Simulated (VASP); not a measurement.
# AgBr (R3m) in VASP: single point with PBEsol

Aim: the single point of AgBr with PBEsol.

All numbers are computed with VASP 6.6.1; they aren't measurements. Logs are shortened: lines on timing, memory, paths and dates and some standing lists are left out, and cuts for length are marked.

**1. Starting point**

Symmetry: R3m, No. 160, trigonal system. The conventional cell has a = 4.059 Å, b = 4.059 Å, c = 9.943 Å, α = 90.00°, β = 90.00°, γ = 120.00°. Ag (site symmetry 3m) is surrounded by 6 Br at 2.87 Å. Br (site symmetry 3m) has 6 Ag at 2.87 Å as nearest neighbours.

**2. Single point, PBEsol**

The input, INCAR:

```
SYSTEM = AgBr
ALGO = Fast
EDIFF = 1E-7
ENCUT = 520
GGA = PS
ISIF = 2
ISMEAR = 0
LASPH = .True.
LCHARG = .False.
LREAL = .False.
LWAVE = .False.
NBANDS = 16
NELM = 100
PREC = Accurate
SIGMA = 0.01
```

The input, KPOINTS:

```
k-points
0
Gamma
  4 4 4
  0 0 0
```

The input, POSCAR:

```
AgBr
1.0
    0.0000000000      2.8702000000      2.8702000000
    2.8702000000      0.0000000000      2.8702000000
    2.8702000000      2.8702000000      0.0000000000
Ag Br
1 1
Direct
   -0.0090415153      0.0271812415     -0.0090415153
    0.4916415153      0.5251187585      0.4916415153
```

Potentials or basis: VASP PAW PBE potentials, release 64 (Ag, Br).

Started as:

```console
$ cat potpaw_PBE.64/Ag/POTCAR potpaw_PBE.64/Br/POTCAR > POTCAR
$ mpirun -np 1 vasp_std > vasp.out
```

OUTCAR:

```text
SYSTEM = AgBr
   EDIFF = 1E-7
   ENCUT = 520
   GGA = PS
   ISIF = 2
   ISMEAR = 0
   LASPH = .True.
   LREAL = .False.
   NELM = 100
   PREC = Accurate

 ion  position               nearest neighbor table
   1  0.991  0.027  0.991-   2 2.87   2 2.87   2 2.87   2 2.87   2 2.87   2 2.87
   2  0.492  0.525  0.492-   1 2.87   1 2.87   1 2.87   1 2.87   1 2.87   1 2.87

  LATTYP: Found a face centered cubic cell.
 ALAT       =     5.7404000000

  Lattice vectors:

 A1 = (   0.0000000000,   2.8702000000,   2.8702000000)
 A2 = (   2.8702000000,   0.0000000000,   2.8702000000)
 A3 = (   2.8702000000,   2.8702000000,   0.0000000000)

Analysis of symmetry for initial positions (statically):
=====================================================================
 Subroutine PRICEL returns:
 Original cell was already a primitive cell.

 Routine SETGRP: Setting up the symmetry group for a
 face centered cubic supercell.

 Subroutine GETGRP returns: Found  2 space group operations
 (whereof  2 operations were pure point group operations)
 out of a pool of 48 trial point group operations.

The static configuration has the point symmetry C_1h.

Analysis of symmetry for dynamics (positions and initial velocities):
=====================================================================
 Subroutine PRICEL returns:
 Original cell was already a primitive cell.

 Routine SETGRP: Setting up the symmetry group for a
 face centered cubic supercell.

 Subroutine GETGRP returns: Found  2 space group operations
 (whereof  2 operations were pure point group operations)
 out of a pool of 48 trial point group operations.

The dynamic configuration has the point symmetry C_1h.

 Subroutine INISYM returns: Found  2 space group operations
 (whereof  2 operations are pure point group operations),
 and found     1 'primitive' translations

----------------------------------------------------------------------------------------

                                     Primitive cell

  volume of cell :      47.2897

  direct lattice vectors                    reciprocal lattice vectors
     0.000000000  2.870200000  2.870200000    -0.174203888  0.174203888  0.174203888
     2.870200000  0.000000000  2.870200000     0.174203888 -0.174203888  0.174203888
     2.870200000  2.870200000  0.000000000     0.174203888  0.174203888 -0.174203888

  length of vectors
     4.059075767  4.059075767  4.059075767     0.301729985  0.301729985  0.301729985

  position of ions in fractional coordinates (direct lattice)
     0.990958485  0.027181242  0.990958485
     0.491641515  0.525118758  0.491641515
[... 78 lines left out ...]
   EDIFFG = 0.1E-05   stopping-criterion for IOM
   NSW    =      0    number of steps for IOM
   IBRION =     -1    ionic relax: 0-MD 1-quasi-New 2-CG
   NFREE  =      0    steps in history (QN), initial steepest desc. (CG)
   ISIF   =      2    stress and relaxation
   ISYM   =      2    0-nonsym 1-usesym 2-fastsym
   POTIM  = 0.5000    time-step for ionic-motion
   TEBEG  =    0.0;   TEEND  =   0.0 temperature during run
   PSTRESS=    0.0 pullay stress
   NELECT =      18.0000    total number of electrons
   NUPDOWN=      -1.0000    fix difference up-down
   EMIN   =  10.00;   EMAX   =-10.00  energy-range for DOS
   EFERMI =   0.00;   METHOD = LEGACY
   ISMEAR =     0;   SIGMA  =   0.01  broadening in eV -4-tet -1-fermi 0-gaus
   EFERMI_NEDOS =   21; number of points for ismear=-14 and -15
   IALGO  =     68    algorithm
   IMIX   =      4    mixing-type and parameters
     AMIX     =   0.40;   BMIX     =  1.00
     AMIX_MAG =   1.60;   BMIX_MAG =  1.00
  volume/ion in A,a.u.               =      23.64       159.56
  Fermi-wavevector in a.u.,A,eV,Ry     =   1.186434  2.242035 19.151903  1.407625
  Thomas-Fermi vector in A             =   2.322607
   LORBIT       =      0    0 simple, 1 ext, 2 COOP (PROOUT), +10 PAW based schemes
   GGA     = PS    functional components
   LHFCALC =     F    Hartree Fock is set to
   AEXX    =    0.0000 exact exchange contribution
   IVDW    =     0    specifies the selected vdW correction
   LEPSILON=     F    determine dielectric tensor
   LRPA    =     F    only Hartree local field effects (RPA)
 non-spin polarized calculation
 RMM-DIIS sequential band-by-band and
 Gauss-broadening in eV      SIGMA  =   0.01
  energy-cutoff  :      520.00
  volume of cell :       47.29
 maximum number of plane-waves:      1287
   NGX = 15   NGY = 15   NGZ = 15

 number of electron      17.9999997 magnetization

 Free energy of the ion-electron system (eV)
  ---------------------------------------------------
  ext. energy  EPLUGINS =         0.00000000
  ---------------------------------------------------
  free energy    TOTEN  =        -5.66211033 eV

  energy without entropy =       -5.66211033  energy(sigma->0) =       -5.66211033

 E-fermi :   3.6322     XC(G=0): -10.0820

 val. band max:        3.5123410711   @ k =   0.0000   0.5000   0.0000
 cond. band min:       4.0075487023   @ k =   0.0000   0.0000   0.0000
 fundamental gap:      0.4952076313
 Fermi energy:         3.6321530150

 k-point     1 :       0.0000    0.0000    0.0000
  band No.  band energies     occupation
      1     -11.5913      2.00000
      2       0.6778      2.00000
      3       0.6780      2.00000
      4       0.6780      2.00000
      5       0.6786      2.00000
      6       0.6786      2.00000
[... 433 lines left out ...]
      3      -0.4988      2.00000
      4      -0.4988      2.00000
      5       1.0996      2.00000
      6       1.1077      2.00000
[... 8 lines left out ...]
     15      16.2114      0.00000
     16      18.3198      0.00000

------------------------ aborting loop because EDIFF is reached ----------------------------------------

  FORCE on cell =-STRESS in cart. coord.  units (eV):
  Direction    XX          YY          ZZ          XY          YZ          ZX
  --------------------------------------------------------------------------------------
  -------------------------------------------------------------------------------------
  Total       -0.4093354     -0.4093414     -0.4093354      0.0000570      0.0000570     -0.0000542
  in kB      -13.8683067    -13.8685077    -13.8683067      0.0019322      0.0019324     -0.0018378
  external PRESSURE =     -13.8683737 kB  Pullay stress =       0.0000000 kB

 VOLUME and BASIS-vectors are now :
 -----------------------------------------------------------------------------
  energy-cutoff  :      520.00
  volume of cell :       47.29
      direct lattice vectors                 reciprocal lattice vectors
     0.000000000  2.870200000  2.870200000    -0.174203888  0.174203888  0.174203888
     2.870200000  0.000000000  2.870200000     0.174203888 -0.174203888  0.174203888
     2.870200000  2.870200000  0.000000000     0.174203888  0.174203888 -0.174203888

 POSITION                                       TOTAL-FORCE (eV/Angst)
 -----------------------------------------------------------------------------------
      2.92226      5.68850      2.92226        -0.003371      0.003339     -0.003371
      2.91831      2.82222      2.91831         0.003371     -0.003339      0.003371
 -----------------------------------------------------------------------------------
    total drift:                                0.000026     -0.000024      0.000026

  FREE ENERGIE OF THE ION-ELECTRON SYSTEM (eV)
  ---------------------------------------------------
  free  energy   TOTEN  =        -5.6621103341 eV

  energy  without entropy=       -5.6621103341  energy(sigma->0) =       -5.66211033
```

OSZICAR:

```text
N       E                     dE             d eps       ncg     rms          rms(c)
DAV:   1     0.987594379083E+02    0.98759E+02   -0.83910E+03   768   0.100E+03
DAV:   2    -0.222164577436E+01   -0.10098E+03   -0.93396E+02   952   0.215E+02
DAV:   3    -0.577687567951E+01   -0.35552E+01   -0.35480E+01   952   0.424E+01
DAV:   4    -0.579520335020E+01   -0.18328E-01   -0.18327E-01   976   0.328E+00
DAV:   5    -0.579537581452E+01   -0.17246E-03   -0.17246E-03   912   0.312E-01    0.612E+00
RMM:   6    -0.566809426576E+01    0.12728E+00   -0.27743E-01   768   0.327E+00    0.404E+00
RMM:   7    -0.566289371673E+01    0.52005E-02   -0.24744E-02   791   0.723E-01    0.170E+00
RMM:   8    -0.566211849623E+01    0.77522E-03   -0.19245E-03   840   0.372E-01    0.256E-01
RMM:   9    -0.566210303972E+01    0.15457E-04   -0.29068E-04   857   0.142E-01    0.551E-02
RMM:  10    -0.566210825995E+01   -0.52202E-05   -0.35402E-05   865   0.476E-02    0.235E-02
RMM:  11    -0.566211023563E+01   -0.19757E-05   -0.64002E-06   856   0.213E-02    0.723E-03
RMM:  12    -0.566211033408E+01   -0.98449E-07   -0.93519E-07   869   0.730E-03
   1 F= -.56621103E+01 E0= -.56621103E+01  d E =-.259225E-65
```

It took 11 s on 1 thread of AMD EPYC 9R45 (Zen 5), shared host; peak memory 0.13 GiB.

What came out:

```yaml
Free_energy: -5.6621 eV
Pressure: -1.4 GPa
Largest_force: 0.006 eV/Å
Band_gap_on_the_k_mesh: 0.50 eV, indirect (least direct gap 2.44 eV)
```

Forces in eV/Å, atoms in the order of the input:
```
Ag  -0.003  0.003 -0.003
Br   0.003 -0.003  0.003
```

Caveat: the k mesh is coarse (spacing up to 0.47 Å⁻¹), so the values aren't converged; the PAW data sets were made with another functional, which shifts forces and pressure a little. PBEsol gaps usually lie below the measured ones, often by a third to a half.
